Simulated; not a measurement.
# LiMnO2 (R-3m): reference runs

How does LiMnO2 come out in PBE? The cell is run as given and disturbed.

All numbers are computed with an electronic-structure code; they aren't measurements. Logs are shortened: lines on timing, memory, paths and dates and some standing lists are left out, and cuts for length are marked.

## (1) The crystal as given

Symmetry: R-3m, No. 166, trigonal system. The conventional cell has a = 3.022 Å, b = 3.022 Å, c = 14.650 Å, α = 90.00°, β = 90.00°, γ = 120.00°. Mn (site symmetry -3m) has 6 O at 2.07 Å as nearest neighbours. O (site symmetry 3m) is surrounded by 3 Mn at 2.07 Å and 3 Li at 2.20 Å. Li (site symmetry -3m) has 6 O at 2.20 Å as nearest neighbours.

The cell comes from a database or a generator and needn't be the stable form of this composition.

## (2) Single point, PBE, collinear spin, ferromagnetic start

input.yaml

```yaml
crystal:
  lattice:
    - [1.5111172702, 0.8724439627, 4.8833847127]
    - [-1.5111172702, 0.8724439627, 4.8833847127]
    - [0.0, -1.7448879254, 4.8833847127]
  atoms:
    - { symbol: Mn, position: [0.0, 0.0, 0.0], spin: 4.0 }
    - { symbol: O, position: [0.74242, 0.74242, 0.74242] }
    - { symbol: O, position: [0.25758, 0.25758, 0.25758] }
    - { symbol: Li, position: [0.5, 0.5, 0.5] }
hamiltonian:
  xc: pbe
  pseudopotentials: { kind: paw }
magnetization:
  spin_polarized: true
kpoints:
  mp_grid: { grid: [10, 10, 10] }
scf:
  occupations: { method: fermi_dirac, width: 0.05 }
output:
  forces: true
  stress: true
  eigenvalues: true
  write_density: true
  write_potential: true
  elf: true
  volumetric_format: npy
```

Potentials or basis: built-in PAW.

Started as:

```sh
$ dft run input.yaml --threads 2 --pin off --max-ram 5120MiB --backend cpu --events-out ev --progress --plain --runs-dir out
```

The log of the run:

```text
Warning: RAYON_NUM_THREADS=2 ignored (pool sized by the plan → 2); use --threads N
basis.fft_grid_basis auto: the FFT boxes are laid along the combinations [[1, -1, 0], [0, 1, 0], [0, -1, 1]] of the cell's own vectors, 3.022, 5.186 and 3.022 Å long. The dense box has 24×36×24 points. Along the cell's own vectors, as sized, it would have 36×36×36, 2.25 times as many. Of the 12 symmetry operations that the crystal satisfies within crystal.symmetry.tolerance (time reversal apart; of a slab, those that keep its plane) the dense box along the cell's own vectors carries 12, and the one as laid loses 8 of those. basis.fft_grid_basis: typed keeps the cell's own vectors: state it where this run's energies or levels are differenced outside the engine with another run's, or held beside a run that keeps those vectors. Those combinations have planes normal to reciprocal vector 3, as the cell's own vectors have. Each planar average written beside output.write_density, output.write_potential has a row for each plane of the box: 24. The volumetric files lie along those combinations, not along the cell's own vectors: a cube or XSF file states them, and fields.json those of NumPy files.
Engine: dft, aarch64-unknown-linux-gnu
Pseudopotentials: kind: paw
Pseudopotential: Mn, paw, valence charge 15, recommended cutoff 420 eV (normal), Mn.paw
Pseudopotential: O, paw, valence charge 6, recommended cutoff 420 eV (normal), O.paw
Pseudopotential: Li, paw, valence charge 3, recommended cutoff 420 eV (normal), Li.paw
Functional definition: PBE
  parameter kappa = 0.804
  parameter beta = 0.06672455060314922
  exchange = pbe_x(kappa = kappa, mu = beta*pi^2/3)
  correlation = pbe_c(beta = beta)
Crystal: 4 atoms, lattice volume = 38.629 Å³
Basis set: ecut = 420 eV, 731 PW (Γ), FFT grids on a1−a2, a2, −a2+a3, exchange–correlation on 48×72×48 points (8 copies of the dense FFT grid, shifted against one another)
Bands: 21, of which v1, the nominal top of the filled ones, is band 15 counted from 1 (14 counted from 0)
Symmetry: 12 space group operations
Space group: R-3m (ITA 166), of the structure as read, at distance tolerance 3.4e-5 Å
Magnetic group: BNS 166.97 (UNI 1327), of the structure as read, at distance tolerance 3.4e-5 Å
k-points: 116 of 1000
Non-local potential: Mn, projectors of the file, l = 0: 3, l = 1: 2, l = 2: 3, l = 3: 1
Non-local potential: O, projectors of the file, l = 0: 2, l = 1: 2, l = 2: 1
Non-local potential: Li, projectors of the file, l = 0: 3, l = 1: 2, l = 2: 1
PAW form: soft (Blöchl's): semilocal exchange-correlation on the pseudo side does not see the compensation charge
PAW one-centre angular grid: Mn, 590 points (default); XC on 64 Gauss nodes
PAW one-centre angular grid: O, 110 points (default); XC on 64 Gauss nodes
PAW one-centre angular grid: Li, 110 points (default); XC on 64 Gauss nodes
Initial density: superposition of atomic densities (chi_scale 0.1, normalization cell, long waves kept (reshape's long-wave potential 0.13 eV rms))
Starting moments: Σ|m| = 4 μB on 1 of 4 sites
Initial wavefunctions: pseudopotential atomic-orbital guess
Functional: x = pbe(κ = 0.804, μ = 0.2195149727645171), c = pbe(β = 0.06672455060314922)
SCF iter   1: F=—  HF=-5240.989813 eV  |F-HF|=—  |Δ(HF+E_count)|=         —  Δρ=1.02e-1 (↑1.02e-1 ↓6.82e-2)  dr2=9.38e0  dr2_m=2.17e-1  M=3.856 μB ∫|m|=3.873 μB  β_m=0.30  ethr=3.10e-3  ⟨swp⟩=4.1  Hψ=18344  notcnv=0
Mixer restart at iter 1: flushing history
preconditioner: auto → Kerker (q_TF=auto, 2.616 Å⁻¹)  [metal: Δε(μ)=0.011 eV  Ē_g=11.487 eV  σ=0.050 eV  W_gap=0.05  n_scr=16 (ndim 8)  ℏωp=26.7 eV  f_vac=0.000  D(μ)=2.54/eV (n_scr^D=28)]
spin=Collinear: Kerker preconditioning applied to the charge; magnetization (m = ρ↑ − ρ↓) channel mixes plain (no charge-response kernel on spin).
SCF iter   2: F=—  HF=-5240.581190 eV  |F-HF|=—  |Δ(HF+E_count)|=   4.09e-1  Δρ=4.29e-2 (↑4.29e-2 ↓2.19e-2)  dr2=1.46e0  dr2_m=1.03e-1  M=3.997 μB ∫|m|=4.005 μB  β_m=0.37  ethr=3.10e-3  ⟨swp⟩=2.7  Hψ=11867  notcnv=0  defer=116
SCF iter   3: F=—  HF=-5240.505489 eV  |F-HF|=—  |Δ(HF+E_count)|=   7.57e-2  Δρ=1.53e-2 (↑1.53e-2 ↓1.17e-2)  dr2=3.01e-1  dr2_m=1.62e-2  M=3.999 μB ∫|m|=4.006 μB  β_m=0.58  ethr=3.10e-3  ⟨swp⟩=2.4  Hψ=7706  notcnv=0  defer=116
SCF iter   4: F=—  HF=-5240.469109 eV  |F-HF|=—  |Δ(HF+E_count)|=   3.64e-2  Δρ=6.32e-3 (↑6.32e-3 ↓4.85e-3)  dr2=4.47e-2  dr2_m=7.57e-4  M=4.000 μB ∫|m|=4.007 μB  β_m=0.75  ethr=1.00e-3  ⟨swp⟩=2.5  Hψ=9765  notcnv=0  defer=121
SCF iter   5: F=—  HF=-5240.479768 eV  |F-HF|=—  |Δ(HF+E_count)|=   1.07e-2  Δρ=2.28e-3 (↑2.13e-3 ↓2.28e-3)  dr2=8.51e-3  dr2_m=1.75e-5  M=4.000 μB ∫|m|=4.008 μB  β_m=0.88  ethr=1.49e-4  ⟨swp⟩=2.4  Hψ=8891  notcnv=0  defer=149
SCF iter   6: F=—  HF=-5240.480367 eV  |F-HF|=—  |Δ(HF+E_count)|=   5.99e-4  Δρ=1.30e-3 (↑1.30e-3 ↓4.76e-4)  dr2=1.54e-3  dr2_m=1.18e-4  M=4.000 μB ∫|m|=4.008 μB  β_m=0.94  ethr=2.84e-5  ⟨swp⟩=2.0  Hψ=7970  notcnv=0  defer=149
SCF iter   7: F=—  HF=-5240.480202 eV  |F-HF|=—  |Δ(HF+E_count)|=   1.65e-4  Δρ=2.71e-4 (↑2.71e-4 ↓2.62e-4)  dr2=1.42e-4  dr2_m=8.23e-6  M=4.000 μB ∫|m|=4.008 μB  β_m=0.97  ethr=5.12e-6  ⟨swp⟩=2.1  Hψ=7156  notcnv=0  defer=149
SCF iter   8: F=—  HF=-5240.480177 eV  |F-HF|=—  |Δ(HF+E_count)|=   2.52e-5  Δρ=1.52e-4 (↑9.67e-5 ↓1.52e-4)  dr2=1.06e-5  dr2_m=3.08e-6  M=4.000 μB ∫|m|=4.008 μB  β_m=0.95  ethr=4.73e-7  ⟨swp⟩=2.1  Hψ=6709  notcnv=0  defer=149
SCF iter   9: F=—  HF=-5240.480174 eV  |F-HF|=—  |Δ(HF+E_count)|=   2.54e-6  Δρ=5.72e-5 (↑5.72e-5 ↓3.98e-5)  dr2=2.14e-6  dr2_m=3.29e-7  M=4.000 μB ∫|m|=4.008 μB  β_m=0.98  ethr=3.52e-8  ⟨swp⟩=2.4  Hψ=7886  notcnv=0  defer=149
SCF iter  10: F=—  HF=-5240.480175 eV  |F-HF|=—  |Δ(HF+E_count)|=   3.71e-7  Δρ=7.84e-6 (↑5.74e-6 ↓7.84e-6)  dr2=6.89e-8  dr2_m=8.17e-10  M=4.000 μB ∫|m|=4.008 μB  β_m=0.99  ethr=7.12e-9  ⟨swp⟩=2.1  Hψ=6979  notcnv=0  defer=149
SCF iter  11: F=-5240.480175 eV  HF=-5240.480175 eV  |F-HF|=6.24e-10  |Δ(HF+E_count)|=   3.23e-8  Δρ=1.20e-6 (↑1.20e-6 ↓9.37e-7)  dr2=1.53e-9  dr2_m=4.71e-11  M=4.000 μB ∫|m|=4.008 μB  ethr=2.30e-10  ⟨swp⟩=7.5  Hψ=29061  notcnv=0
SCF 1 converged in 11 iterations: F = -5240.480175 eV  dr2 = 1.53e-9
SCF converged after 11 iterations
Magnetization: 3.9998 μB (16.9999 up, 13.0001 down)
Absolute magnetization: 4.0078 μB (∫|ρ↑−ρ↓|, with the PAW one-centre terms)
Spin contamination: 0.0571 ħ² per cell (⟨S²⟩ above its minimum at these occupations)
Per-site moments (μB) at R_I (Å): [(3.3919658534397374, 0.8530162388474165), (0.06645092518776256, 0.8530162388474165), (0.0664509251877626, 0.8530162388474166), (0.007174612580954315, 0.9054893121493685)]
Free energy (F): -5240.480175 eV
Harris-Foulkes:  -5240.480175 eV  (|F-HF|=6.24e-10)
Internal energy: -5240.458771 eV  (E = F + TS)
E sigma→0 (E₀):  -5240.469473 eV
Entropy (-TS):   -0.021404 eV (-5.351 meV/atom)
Fermi energy:    9.668713 eV
--- Per-component energies (eV) ---
  E_band       = -394.643545
  E_kinetic    = 668.523106
  E_local      = -3263.458703  (includes V_loc(G=0)·N_el)
  E_nonlocal   = 309.393647
  E_hartree    = 1309.823169
  E_xc         = -270.524446
  E_vxc        = -345.657553  (∫ρ·V_xc dr)
  E_paw        = -1638.094120  (= ΣΔE_a)
  E_vpaw       = -383.093765  (= ΣTr[D̂ρ^β])
  E_aug_tail   = 0.004751  (compensation charges beyond the density's cutoff)
  E_ewald      = -2356.126174
  E_smearing   = -0.021404  (= −TS)
  E_closure    = 0.000000  (closes the sum)
  Σ components = -5240.480175   (vs F -5240.480175, Δ=0.00e0)
--- Forces (eV/Å), atoms counted from 1 ---
  atom   1  Mn     0.00000000     0.00000000     0.00000000
  atom   2  O     -0.00000000    -0.00000000    -0.38796725
  atom   3  O      0.00000000     0.00000000     0.38796725
  atom   4  Li     0.00000000    -0.00000000    -0.00000000
  max |Σ_I F_I| component: 1.11e-16 eV/Å
--- Stress (GPa, compression-positive) ---
       -6.352615      -0.000000      -0.000000
       -0.000000      -6.352615      -0.000000
       -0.000000      -0.000000      -4.344734
  P = ⅓ Tr σ = -5.6833 GPa (-56.833 kbar)
--- Band table (eV; the first three rows and the last of 232) ---
  k-point 0 ↑: bands = ["-72.5387", "-41.2751", "-41.2089", "-41.2089", "-35.7415", "-10.0606", "-8.8069", "2.5363", "3.9508", "3.9508", "6.5553", "6.5553", "6.9389", "6.9389", "6.9857", "7.5179", "10.0511", "10.0511", "12.8393", "15.2543", "20.6137"]
  k-point 1 ↑: bands = ["-72.5379", "-41.2740", "-41.2164", "-41.2107", "-35.7399", "-9.9739", "-8.8022", "2.6686", "3.8337", "4.0095", "5.9796", "6.1939", "6.9118", "7.0669", "7.2522", "7.6391", "9.7712", "9.9933", "13.2887", "15.7678", "20.5025"]
  k-point 2 ↑: bands = ["-72.5360", "-41.2708", "-41.2359", "-41.2153", "-35.7358", "-9.7368", "-8.7925", "3.0177", "3.6356", "4.1422", "4.9113", "5.7950", "6.7467", "7.0273", "7.5135", "7.7426", "9.4014", "9.8835", "14.3646", "16.8838", "20.1719"]
  k-point 115 ↓: bands = ["-68.3501", "-37.1664", "-37.1156", "-37.1156", "-35.7289", "-9.7239", "-8.8802", "4.2511", "5.1119", "5.1119", "5.7100", "6.9446", "6.9446", "10.4145", "10.4145", "10.9279", "12.3332", "12.3332", "14.8035", "15.8212", "20.6068"]
```

Run time: 9.1 s. Hardware: 2 threads of Arm Neoverse V1, shared host; peak memory 0.44 GiB.

Results:

| Quantity | Value |
| --- | --- |
| Free energy | -5240.4802 eV |
| Pressure | -5.7 GPa |
| Largest force | 0.388 eV/Å |
| Band gap on the k mesh | none (metal or under the smearing width) |
| Net moment | 4.00 μB per cell |
| Absolute moment | 4.01 μB per cell |
| Site moments | Mn +3.39; O +0.07; Li +0.01 μB |

Forces in eV/Å, atoms in the order of the input:
```
Mn   0.000  0.000  0.000
O    0.000  0.000 -0.388
O    0.000  0.000  0.388
Li   0.000  0.000  0.000
```

Levels at points of the mesh, in eV from the Fermi level:
Spin up:
```
              k point  band 15  band 16  band 17  band 18  band 19  band 20
   (0.00, 0.00, 0.00)    -2.68    -2.15     0.38     0.38     3.17     5.59
  (0.00, 0.00, -0.50)    -2.55    -2.13    -0.22     0.20     7.63     8.30
 (0.00, -0.50, -0.50)    -2.55    -2.19     0.23     0.41     5.63     9.04
(-0.50, -0.50, -0.50)    -2.81    -2.02     0.41     0.41     4.42     5.70
```
Spin down:
```csv
k point,band 11,band 12,band 13,band 14,band 15,band 16
"(0.00, 0.00, 0.00)",-2.65,-2.65,-2.49,0.74,0.74,1.37
"(0.00, 0.00, -0.50)",-4.53,-3.74,-3.58,0.49,1.54,1.63
"(0.00, -0.50, -0.50)",-3.85,-3.81,-3.56,0.24,1.55,1.64
"(-0.50, -0.50, -0.50)",-3.96,-2.72,-2.72,0.75,0.75,1.26
```

Caveat: the pressure holds a Pulay correction of +0.6 GPa for the finite cutoff; a cell with one magnetic atom can't hold antiferromagnetic order, which such compounds often take; semilocal functionals often make such compounds metallic where correlation or magnetic order opens a gap, which also shifts bond lengths.

## (3) Single point, PBE, collinear spin, ferromagnetic start (atoms moved at random, drawn with an rms of 0.05 Å)

Changes to input.yaml since step 2:

```diff
@@ -6,6 +6,6 @@
   atoms:
-    - { symbol: Mn, position: [0.0, 0.0, 0.0], spin: 4.0 }
-    - { symbol: O, position: [0.74242, 0.74242, 0.74242] }
-    - { symbol: O, position: [0.25758, 0.25758, 0.25758] }
-    - { symbol: Li, position: [0.5, 0.5, 0.5] }
+    - { symbol: Mn, position: [-0.00114, 0.005846, -0.004456], spin: 4.0 }
+    - { symbol: O, position: [0.73365, 0.735378, 0.757125] }
+    - { symbol: O, position: [0.258885, 0.234284, 0.276764] }
+    - { symbol: Li, position: [0.501119, 0.494044, 0.510931] }
 hamiltonian:
```

Potentials or basis: built-in PAW.

Started as:

```sh
$ dft run input.yaml --threads 2 --pin off --max-ram 5120MiB --backend cpu --events-out ev --progress --plain --runs-dir out
```

It took 74 s on 2 threads of Arm Neoverse V1, shared host; peak memory 0.97 GiB.

It converged, with:

| Item | Value |
| --- | --- |
| Free energy | -5240.4648 eV |
| Pressure | -5.6 GPa |
| Largest force | 0.465 eV/Å |
| Band gap on the k mesh | none (metal or under the smearing width) |
| Net moment | 4.00 μB per cell |
| Absolute moment | 4.01 μB per cell |
| Site moments | Mn +3.35; O +0.07; Li +0.01 μB |

Forces in eV/Å, atoms in the order of the input:
```
Mn   0.168 -0.349  0.030
O   -0.165  0.191 -0.391
O    0.002  0.142  0.435
Li  -0.005  0.016 -0.075
```

Stress tensor (GPa, compression positive):
```
-5.70 -1.36 -0.91
-1.36 -6.89  0.30
-0.91  0.30 -4.35
```

Levels at points of the mesh, in eV from the Fermi level:
Spin up:
```
              k point  band 13  band 14  band 15  band 16  band 17  band 18  band 19  band 20  band 21
   (0.00, 0.00, 0.00)    -2.68    -2.60    -2.58    -2.13     0.32     0.42     3.17     5.61    10.95
  (0.00, 0.00, -0.50)    -3.71    -2.91    -2.55    -2.11    -0.21     0.19     7.66     8.29    10.03
  (0.00, -0.50, 0.00)    -3.72    -2.92    -2.52    -2.09    -0.25     0.25     7.62     8.26     9.96
 (0.00, -0.50, -0.50)    -3.76    -3.07    -2.55    -2.18     0.23     0.35     5.66     8.99     9.89
  (-0.50, 0.00, 0.00)    -3.75    -2.90    -2.55    -2.12    -0.21     0.14     7.67     8.31     9.93
 (-0.50, 0.00, -0.50)    -3.73    -3.08    -2.52    -2.15     0.21     0.46     5.67     8.97    10.04
 (-0.50, -0.50, 0.00)    -3.78    -3.06    -2.55    -2.17     0.25     0.39     5.65     9.00     9.92
(-0.50, -0.50, -0.50)    -3.24    -2.66    -2.64    -2.00     0.33     0.46     4.41     5.73    10.60
```
Spin down:
| k point | band 9 | band 10 | band 11 | band 12 | band 13 | band 14 | band 15 | band 16 | band 17 | band 18 |
| --- | --- | --- | --- | --- | --- | --- | --- | --- | --- | --- |
| (0.00, 0.00, 0.00) | -4.63 | -4.53 | -2.68 | -2.62 | -2.48 | 0.76 | 0.78 | 1.37 | 2.62 | 2.66 |
| (0.00, 0.00, -0.50) | -5.39 | -4.78 | -4.50 | -3.77 | -3.53 | 0.50 | 1.53 | 1.65 | 2.46 | 2.68 |
| (0.00, -0.50, 0.00) | -5.42 | -4.82 | -4.59 | -3.67 | -3.56 | 0.51 | 1.56 | 1.66 | 2.54 | 2.63 |
| (0.00, -0.50, -0.50) | -5.99 | -4.26 | -3.90 | -3.74 | -3.54 | 0.25 | 1.54 | 1.65 | 2.70 | 2.79 |
| (-0.50, 0.00, 0.00) | -5.39 | -4.76 | -4.45 | -3.77 | -3.55 | 0.49 | 1.54 | 1.63 | 2.45 | 2.65 |
| (-0.50, 0.00, -0.50) | -5.99 | -4.39 | -3.87 | -3.76 | -3.53 | 0.26 | 1.57 | 1.67 | 2.76 | 2.82 |
| (-0.50, -0.50, 0.00) | -5.99 | -4.31 | -3.86 | -3.77 | -3.54 | 0.25 | 1.54 | 1.66 | 2.72 | 2.83 |
| (-0.50, -0.50, -0.50) | -4.59 | -4.51 | -3.92 | -2.76 | -2.69 | 0.76 | 0.79 | 1.26 | 2.64 | 2.66 |

Caveat: the pressure holds a Pulay correction of +0.6 GPa for the finite cutoff; a cell with one magnetic atom can't hold antiferromagnetic order, which such compounds often take; semilocal functionals often make such compounds metallic where correlation or magnetic order opens a gap, which also shifts bond lengths.
